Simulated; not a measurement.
CsAuBr3:

```
CELL_PARAMETERS angstrom
-3.87960 3.87960 5.65395
3.87960 -3.87960 5.65395
3.87960 3.87960 -5.65395
ATOMIC_POSITIONS crystal
Au 0.50000 0.50000 0.00000
Au 0.00000 0.00000 0.00000
Cs 0.25000 0.75000 0.50000
Cs 0.75000 0.25000 0.50000
Br 0.28780 0.28780 0.00000
Br 0.71220 0.71220 0.00000
Br 0.77800 0.22200 0.00000
Br 0.77800 0.77800 0.55600
Br 0.22200 0.77800 0.00000
Br 0.22200 0.22200 0.44400
```

```yaml
Program: an electronic-structure code
Task: relaxation of cell and atoms
Functional: PBEsol
Potentials_or_basis: built-in PAW
Cutoff: "420 eV (not typed: the program's choice for these potentials)"
k_mesh: 5 × 5 × 5
Occupations: fermi-dirac, width 0.05 eV
Spin: no spin polarisation
```

At the start: volume 34.04 Å³/atom.

Problem. Where does the relaxation end?

Solution. It ends after 5 steps and the volume is 32.92 Å³/atom (-3.3 %); space group I4/mmm (No. 139, to 0.05 Å).

The path:
```tsv
step	energy change (eV)	largest force (eV/Å)	volume (Å³)
1	0.0000	0.5010	340.40
2	-0.0687	0.1485	336.03
3	-0.0783	0.0179	330.28
4	-0.0786	0.0035	329.21
5	-0.0775	0.0036	329.21
```

Final structure:
```
Au Cs Br
1.0
    -3.82269    3.82269    5.63211
     3.82269   -3.82269    5.63211
     3.82269    3.82269   -5.63211
Au Cs Br
2 2 6
Direct
  0.50000 0.50000 0.00000
  0.00000 0.00000 0.00000
  0.25000 0.75000 0.50000
  0.75000 0.25000 0.50000
  0.28365 0.28365 0.00000
  0.71635 0.71635 0.00000
  0.76986 0.23014 0.00000
  0.76986 0.76986 0.53972
  0.23014 0.76986 0.00000
  0.23014 0.23014 0.46028
```

Caveat: the plane-wave basis is chosen anew once the cell has moved, so the energies of steps on either side of that aren't comparable; the PAW data sets come from PBE, with cores solved anew for the run's functional, which leaves a small shift of forces and pressure.

Timing: the PBEsol cell relaxation behind this (10 atoms in its input) took 29 s of wall time on 4 threads of AMD EPYC 7R13 (Zen 3), with a peak memory of 1.1 GiB. Command: `dft run input.yaml --threads 4 --pin off --max-ram 11264MiB --backend cpu --events-out ev --progress --plain --runs-dir out`. The host was shared, and the program was a development build.
